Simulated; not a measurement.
CrN: the effect of functional

The system is CrN.

```
Cr N
1.0
     0.00000    2.18509    2.18509
     2.18509    0.00000    2.18509
     2.18509    2.18509    0.00000
Cr N
1 1
Direct
  0.75000 0.75000 0.75000
  0.00000 0.00000 0.00000
```

The cell comes from a database or a generator and needn't be the stable form of this composition.

The cell isn't the ideal one: volume scaled by 0.98.

Alike in all runs:

| Item | Value |
| --- | --- |
| Program | unnamed code |
| Task | single point |
| Potentials or basis | built-in PAW |
| k mesh | 10 × 10 × 10 |
| Occupations | fermi-dirac, width 0.05 eV |
| Spin | collinear spin, ferromagnetic start |
| Starting moments | [3.0, 0.0] μB |

```tsv
functional	cutoff	pressure (GPa)	moment (μB)
LDA	420 eV (not typed: the program's choice for these potentials)	-14.7	1.57
PBEsol	420 eV (not typed: the program's choice for these potentials)	-5.6	1.82
r2SCAN	500 eV (not typed: the program's choice for these potentials)	?	?
```

Q: What does the run with functional r2SCAN give?

A: Pressure 3.2 GPa; moment 2.10 μB.

Caveats: a cell with one magnetic atom can't hold antiferromagnetic order, which such compounds often take; the PAW data sets come from PBE, with cores solved anew for the run's functional, which leaves a small shift of forces and pressure; the magnetic or orbital state may not be the lowest (some runs).

Wall times with 2 atoms in the input: LDA single point, 4.8 s; PBEsol single point, 4.9 s; r2SCAN single point, 10 s. They ran on one thread of Intel Xeon at 2.3 GHz. Launch command: `dft run input.yaml --threads 1 --pin off --max-ram 3584MiB --backend cpu --events-out ev --progress --plain --runs-dir out`. The times give a sense of scale, and aren't a controlled comparison. The hosts were shared with other jobs. The program was a development build.
